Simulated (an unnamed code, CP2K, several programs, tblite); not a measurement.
Energy against volume for a 7-atom cell of K₂PtBr₄ (P4/mmm) from a materials database, at fixed shape and fractional coordinates, computed by several methods (PBE and r2SCAN, where shown, with plane waves in the unnamed code); the cell shown is that of r2SCAN. With free coordinates or axes held, a curve is too stiff, and on another method's shape its minimum isn't the method's own volume. Space group P4/mmm (No. 123), tetragonal; conventional cell a = 7.404 Å, c = 4.344 Å, 34.02 Å³ an atom. K has 8 Br at 3.41 Å; Pt has 4 Br at 2.45 Å; Br has 1 Pt at 2.45 Å and 4 K at 3.41 Å. No spin polarisation and no zero-point or thermal motion. Energies count from each curve's lowest point; fits are third-order Birch-Murnaghan.

```cif
data_structure
_symmetry_space_group_name_H-M 'P4/mmm'
_symmetry_Int_Tables_number 123
_cell_length_a 7.4039
_cell_length_b 7.4039
_cell_length_c 4.3437
_cell_angle_alpha 90.000
_cell_angle_beta 90.000
_cell_angle_gamma 90.000
_cell_volume 238.12
loop_
_atom_site_label
_atom_site_type_symbol
_atom_site_symmetry_multiplicity
_atom_site_Wyckoff_symbol
_atom_site_fract_x
_atom_site_fract_y
_atom_site_fract_z
_atom_site_occupancy
K1 K 2 e 0.00000 0.50000 0.50000 1
Pt1 Pt 1 a 0.00000 0.00000 0.00000 1
Br1 Br 4 j 0.76571 0.76571 0.00000 1
```

GFN1-xTB (tblite), on the shape of the cell shown, as a cluster of 56 atoms at the zone centre:
```csv
V (Å³/atom),E (meV/atom)
29.935,66.31
31.976,16.36
34.017,0.00
36.058,6.96
38.099,30.41
```
V₀ = 34.32 Å³ an atom and B₀ = 29 GPa.

light PBE (260 eV, its own mesh), on the shape of the cell shown:
```csv
V (Å³/atom),E (meV/atom)
31.295,68.36
32.656,25.87
34.017,9.08
35.377,0.00
36.738,9.95
38.099,19.13
```
The points scatter about a smooth fit, as a low cutoff and a light mesh can make them, so no fit is quoted.

Task: PBE/DZVP (CP2K), on the shape of the cell shown, gives
```tsv
V (Å³/atom)	E (meV/atom)
29.935	109.90
31.976	39.63
34.017	6.64
36.058	0.00
38.099	11.98
```
What equilibrium volume and bulk modulus follow?

Result: V₀ = 35.66 Å³ an atom and B₀ = 27 GPa.

PBE, on the shape of its own relaxed cell:
```tsv
V (Å³/atom)	E (meV/atom)
33.862	12.29
34.942	2.85
36.023	0.00
37.104	2.64
38.185	9.86
```
V₀ = 36.01 Å³ an atom and B₀ = 27 GPa.

Task: GFN2-xTB (tblite), on the shape of the cell shown, as a cluster of 56 atoms at the zone centre, gives
```
V (Å³/atom)  E (meV/atom)
     29.935          6.62
     31.976          0.00
     34.017         17.03
     36.058         47.59
     38.099         87.96
```
What equilibrium volume and bulk modulus follow?

Result: V₀ = 31.40 Å³ an atom and B₀ = 31 GPa.

Wall time of the runs, where recorded: PBE single point in the unnamed code (11 runs, 7 atoms), 0.8 to 6.2 s each on 2 threads. They ran on Arm Neoverse V2. Each time covers all that its run computed. The hosts were shared, so the times are rough. The unnamed code was a development build.
